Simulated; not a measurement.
# Spin–orbit splittings in SnSb

```xyz
2
Lattice="0.0000 3.0650 3.0650 3.0650 0.0000 3.0650 3.0650 3.0650 0.0000" Properties=species:S:1:pos:R:3 pbc="T T T"
Sn    0.0000    0.0000    0.0000
Sb    3.0650    3.0650    3.0650
```

Atoms are numbered in the order listed.

The cell is COD entry 9008724, as deposited and not checked against the literature; nothing was relaxed.

Methods: DFT, PBE, all-electron LAPW, scalar-relativistic; DFT, PBE, all-electron LAPW, Dirac equation with spin-orbit coupling.

Numerical set-up: a Γ-centred 9×9×9 k mesh, Fermi–Dirac smearing of 0.03 eV, basis error target 1 meV/atom, no spin polarisation.

Levels between -8 and 1 eV, each run counted from its own valence-band top where it has a gap, else its Fermi level. Scalar levels are listed once for both spins; with the coupling every spinor state is counted. Levels near the edges of the range can cross them.

(1) At Γ (0.000, 0.000, 0.000) the scalar-relativistic levels are -2.38, -0.77 (×3). What are they with spin–orbit coupling?

(2) At X (0.500, 0.000, 0.500) the scalar-relativistic levels are -5.51, -5.11, -2.87 (×2). What are they with spin–orbit coupling?

(3) At U (0.625, 0.250, 0.625) the scalar-relativistic levels are -6.98, -4.65, -2.28, -1.65. What are they with spin–orbit coupling?

## Answers

(1) -2.37 (×2), -1.28 (×2), -0.53 (×4).

(2) -5.50 (×2), -5.13 (×2), -3.08 (×2), -2.68 (×2).

(3) -6.97 (×2), -4.66 (×2), -2.33 (×2), -1.62 (×2).

Run times: of two timed runs behind this (inputs of 2 atoms), the shorter needed 20 s of wall time and the longer 2.4 min, on one thread of Arm Neoverse V2 (where recorded). Launch command: `dft run input.yaml --threads 1 --pin off --max-ram 2048MiB --backend cpu --events-out ev --progress --plain --runs-dir out`. Some hosts were shared, and the program was a development build.
